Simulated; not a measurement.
Crystal: LiBr.

```
CELL_PARAMETERS angstrom
0.00000 2.75065 2.75065
2.75065 0.00000 2.75065
2.75065 2.75065 0.00000
ATOMIC_POSITIONS crystal
Br 0.50000 0.50000 0.50000
Li 0.00000 0.00000 0.00000
```

Base run:

* Program: an electronic-structure code
* Functional: PBE
* Potentials or basis: all-electron PAW datasets made for the crystal
* Cutoff: 180 eV (chosen from the basis error)
* k mesh: 6 × 6 × 6
* Occupations: fermi-dirac, width 0.05 eV
* Spin: no spin polarisation

Its results: band gap on the k mesh 4.94 eV, direct; pressure 0.1 GPa.

Task: The run is repeated on the same cell with these changes: functional from PBE to PBE0; cutoff from 180 eV (chosen from the basis error) to 200 eV (chosen from the basis error). What comes out?

Result: Band gap on the k mesh 6.84 eV, direct; pressure -0.5 GPa.

PBE0 gives the wider gap, since exact exchange removes part of the self-interaction.

Wall times with 2 atoms in the input: PBE single point, 1.9 s; PBE0 single point, 22 s. They ran on one thread of Arm Neoverse V1. The times give a sense of scale, and aren't a controlled comparison. The hosts were shared, so the times are rough. The program was a development build.
